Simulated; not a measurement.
All-electron card of NbB2

```
Nb B
1.0
     3.11000    0.00000    0.00000
    -1.55500    2.69334    0.00000
     0.00000    0.00000    3.27000
Nb B
1 2
Direct
  0.00000 0.00000 0.00000
  0.33333 0.66667 0.50000
  0.66667 0.33333 0.50000
```

Atom numbers follow the list: Nb1, B2, B3.

The cell is COD entry 1510778, as deposited and not checked against the literature; nothing was relaxed.

Spin polarisation is left out, and whether a magnetic state lies lower isn't shown here.

Levels of theory: DFT, PBEsol, all-electron LAPW, scalar-relativistic; DFT, PBEsol, PAW with the program's default frozen-core files, scalar-relativistic.

For LAPW: a Γ-centred 15×15×13 k mesh, Fermi–Dirac smearing of 0.08 eV, basis error target 1 meV/atom, no spin polarisation. PAW takes a cutoff of 420 eV at this cell (files made with PBE, cores remade for this functional). The runs share mesh, smearing and spin set-up. Values come from LAPW unless marked.

```yaml
Pressure_at_this_cell: -1.19 GPa
Band_gap: "none: with an odd electron count and no spin polarisation the bands can't all be full, a metal in this set-up (in compounds, spin order or a distortion in a larger cell can open a gap)"
Stress_xx_yy_zz_compression_positive: -2.37, -2.37, 1.17 GPa
Density_of_states_at_the_Fermi_level_0.2_eV_bin: 0.96 states/eV per cell
Löwdin_charges_with_0.04_e_of_the_cell_spilling_out_of_the_atomic_basis_so_their_sizes_and_signs_hang_on_that_basis: Nb1 0.60, B2 -0.28 e
Bader_charges_from_the_PAW_run: Nb1 +1.29, B2 -0.65 e
Volume_per_atom: 9.13 Å³
```

Run times: of two timed runs behind this (inputs of 3 atoms), the shorter took 21 s of wall time and the longer 42 s, on one thread of Arm Neoverse V2. Launch command: `dft run input.yaml --threads 1 --pin off --max-ram 4096MiB --backend cpu --events-out ev --progress --plain --runs-dir out`. The hosts were shared, and the program was a development build.
